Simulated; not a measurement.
Clean, relaxed (110) surface of ZnS, space group F-43m (No. 216) (top face towards +c; held atoms: 1, 2, 3, 4, 5, 6, 7, 8):

```xyz
16
Lattice="7.6017 0.0000 0.0000 0.0000 5.3752 0.0000 0.0000 0.0000 21.7013" Properties=species:S:1:pos:R:3 pbc="T T T"
Zn    1.9004    2.6876    8.0000
Zn    5.7013    2.6876    8.0000
S     3.8008    1.3438    8.0000
S     0.0000    1.3438    8.0000
Zn    3.8008    0.0000    9.9004
Zn    0.0000    0.0000    9.9004
S     5.7013    4.0314    9.9004
S     1.9004    4.0314    9.9004
Zn    5.7013    2.7012   11.8844
Zn    1.9004    2.7012   11.8844
S     0.0000    1.3554   11.8135
S     3.8008    1.3554   11.8135
Zn    0.0000   -0.3547   13.3089
Zn    3.8008   -0.3547   13.3089
S     1.9004    3.9286   13.8566
S     5.7013    3.9286   13.8566
```

The calculation used DFT PBE+D3(BJ), scalar-relativistic, plane waves, PAW. Cutoff 420 eV; k points 2×3×1 on the computed 19-atom cell (Γ-centred); Gaussian smearing, width 0.05 eV; no spin polarisation. The cell repeats along c with a dipole correction in the vacuum.

COS is put on the top face, one molecule per 40.9 Å², and relaxed from 3 starts; the cell is lengthened along c to keep the vacuum. E_ads is per molecule, from the clean relaxed slab and the free relaxed molecule; negative means bound; no zero-point or thermal terms, forces under 0.04 eV/Å, and the free molecule is spin-polarised where open-shell. Heights count from the highest slab atom. Δp counts per cell along +c.

```tsv
start	E_ads (eV)	molecule	lowest atom's height (Å)	shortest contact	Δp (e·Å)
random tilt, lowest atom O over a bridge Zn-Zn site	-0.46	whole	1.88	S–Zn 2.85 Å	+0.126
upright, lowest atom O over a bridge Zn-Zn site	-0.18	whole	2.34	O–S 3.49 Å	+0.096
flat, lowest atom O over a top S site	-0.46	whole	1.87	S–Zn 2.84 Å	+0.123
```

Each end is the local minimum that its start leads to.

Wall time of the runs, where recorded: PBE+D3(BJ) cell relaxation (2 atoms), 3.5 s; PBE+D3(BJ) single point (3 runs, 3 to 19 atoms), 2.4 to 19 s each; PBE+D3(BJ) relaxation (4 runs, 16 to 19 atoms), 52 s to 14 min each. They ran on 4 threads of Arm Neoverse V1. Launch command: `dft run input.yaml --threads 4 --pin off --max-ram 10240MiB --backend cpu --events-out ev --progress --plain --runs-dir out`. Each time covers all that its run computed. The hosts were shared, and the program was a development build.
